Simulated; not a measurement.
Level of theory: DFT PBE, scalar-relativistic, plane waves, PAW. Cutoff 420 eV, Γ-centred meshes of about 0.25 Å⁻¹ or finer for metals and 0.3 Å⁻¹ for insulators (2π included), Gaussian smearing. No spin polarisation. Cell and atoms relax within the symmetry of the start, first on a coarse mesh.

One candidate of a structure search for SbPd was a cell proposed by chemical analogy (Pm-3m), with a guessed size:

```cif
data_structure
_symmetry_space_group_name_H-M 'Pm-3m'
_symmetry_Int_Tables_number 221
_cell_length_a 3.5000
_cell_length_b 3.5000
_cell_length_c 3.5000
_cell_angle_alpha 90.000
_cell_angle_beta 90.000
_cell_angle_gamma 90.000
_cell_volume 42.88
loop_
_atom_site_label
_atom_site_type_symbol
_atom_site_symmetry_multiplicity
_atom_site_Wyckoff_symbol
_atom_site_fract_x
_atom_site_fract_y
_atom_site_fract_z
_atom_site_occupancy
Sb1 Sb 1 b 0.50000 0.50000 0.50000 1
Pd1 Pd 1 a 0.00000 0.00000 0.00000 1
```

Problem. What does it relax into?

Solution. It goes from Pm-3m at 21.4 Å³/atom to Pm-3m at 19.9 Å³/atom, and is of the caesium chloride type. Conventional cell: a = 3.413 Å. Sb has 8 Pd at 2.96 Å and 6 Sb at 3.41 Å; Pd has 8 Sb at 2.96 Å and 6 Pd at 3.41 Å.

```cif
data_structure
_symmetry_space_group_name_H-M 'Pm-3m'
_symmetry_Int_Tables_number 221
_cell_length_a 3.4130
_cell_length_b 3.4130
_cell_length_c 3.4130
_cell_angle_alpha 90.000
_cell_angle_beta 90.000
_cell_angle_gamma 90.000
_cell_volume 39.75
loop_
_atom_site_label
_atom_site_type_symbol
_atom_site_symmetry_multiplicity
_atom_site_Wyckoff_symbol
_atom_site_fract_x
_atom_site_fract_y
_atom_site_fract_z
_atom_site_occupancy
Sb1 Sb 1 b 0.50000 0.50000 0.50000 1
Pd1 Pd 1 a 0.00000 0.00000 0.00000 1
```

Problem. How far does this end lie above the lowest SbPd cell of the search, and what is that cell?

Solution. It lies 169 meV/atom above the lowest cell, into which a cell as deposited in COD also relaxes. That cell is of the nickel arsenide type. Space group P6_3/mmc (No. 194), hexagonal, a = 4.142 Å, c = 5.689 Å. Sb has 6 Pd at 2.78 Å; Pd is surrounded by 6 Sb at 2.78 Å and 2 Pd at 2.84 Å. Counting Sb atoms around Pd (those within 1.25 times the shortest such distance or 1.15 times the sum of covalent radii, 1.27 where that leaves under three), the guess's end has Pd 8 and the lowest cell has Pd 6. The lowest cell has 21.1 Å³/atom and no gap on its mesh; the guess's end has none either.

These runs have no spin–orbit coupling, which can matter for Sb. Trial moments fell under 0.15 μB along the way in Pm-3m; another start might hold them. The guess's end is held by its symmetry and can be a saddle point. Forms with larger cells weren't tried and may lie lower. Some candidate types were left out of the draw beforehand, so a known form may be missing.

Wall-clock times, where recorded: PBE single point (2 atoms), 7.5 s; PBE cell relaxation (4 runs, 2 to 4 atoms), 15 s to 2.5 min each. They ran on one thread of Intel Xeon at 2.5 GHz (Skylake/Cascade Lake). Launch command: `dft run input.yaml --threads 1 --pin off --max-ram 2560MiB --backend cpu --events-out ev --progress --plain --runs-dir out`. Each time covers all that its run computed. The hosts were shared, so the times are rough. The program was a development build.
